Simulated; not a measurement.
**MgNi$_{3}$C: levels along high-symmetry lines**

```
Mg Ni C
1.0
     3.80890    0.00000    0.00000
     0.00000    3.80890    0.00000
     0.00000    0.00000    3.80890
Mg Ni C
1 3 1
Direct
  0.00000 0.00000 0.00000
  0.00000 0.50000 0.50000
  0.50000 0.00000 0.50000
  0.50000 0.50000 0.00000
  0.50000 0.50000 0.50000
```

Atom numbers follow the list: Mg1, Ni2, Ni3, Ni4, C5.

Conventional cell: a = 3.809 Å, b = 3.809 Å, c = 3.809 Å, α = 90.00°, β = 90.00°, γ = 90.00°. Mg (atom 1) is surrounded by 12 Ni at 2.69 Å. Ni (atom 2) is surrounded by 2 C at 1.90 Å. C (atom 5) has 6 Ni at 1.90 Å as nearest neighbours.

The cell is COD entry 1100063, as deposited and not checked against the literature; nothing was relaxed.

Computed with an electronic-structure code, DFT, PBE, all-electron LAPW, scalar-relativistic.

Settings: a Γ-centred 7×7×7 k mesh, Fermi–Dirac smearing of 0.05 eV, basis error target 1 meV/atom, spin-polarised from start moments Ni2 1.5, Ni3 1.5, Ni4 1.5 μB (the moments died away, and the run ended non-magnetic).

Points in fractions of the reciprocal vectors of this cell: Γ (0, 0, 0), X (0, 0.5, 0), M (0.5, 0.5, 0), R (0.5, 0.5, 0.5). The path joins them by straight lines in the order Γ–X–M–Γ–R–X–R–M; legs that retrace an earlier one aren't tabulated. Energies are in eV from the Fermi level.

**Question.** List the levels at R between -20 and 8 eV.

**Answer.** -11.09, -6.94 (×3), -3.84, -2.38 (×3), -2.08 (×3), -1.10 (×2), -1.06 (×3), -0.69 (×3), 1.18 (×3), 4.54.

**Question.** List the levels at X between -20 and 8 eV.

**Answer.** -12.74, -7.18, -4.39 (×2), -4.17, -4.02, -3.14, -2.77 (×2), -2.17, -1.71, -1.69, -1.61, -1.39 (×2), -1.03, -0.73, 0.14 (×2), 3.35, 4.06, 5.67 (×2), 5.87, 7.10.

**Question.** List the levels at M between -20 and 8 eV.

**Answer.** -11.95, -6.85 (×2), -4.96, -3.68, -3.12 (×2), -2.41, -2.33 (×2), -2.02 (×2), -1.77, -1.45, -1.37, -1.04, -0.44, -0.11 (×2), 1.25, 4.61, 5.54 (×2), 6.97 (×2).

**Question.** What is the band gap?

**Answer.** none: bands cross the Fermi level, a metal.

Run time: the run behind this (5 atoms in its input) took 69 s (wall time) on 2 threads (processor not recorded). The program was a development build.
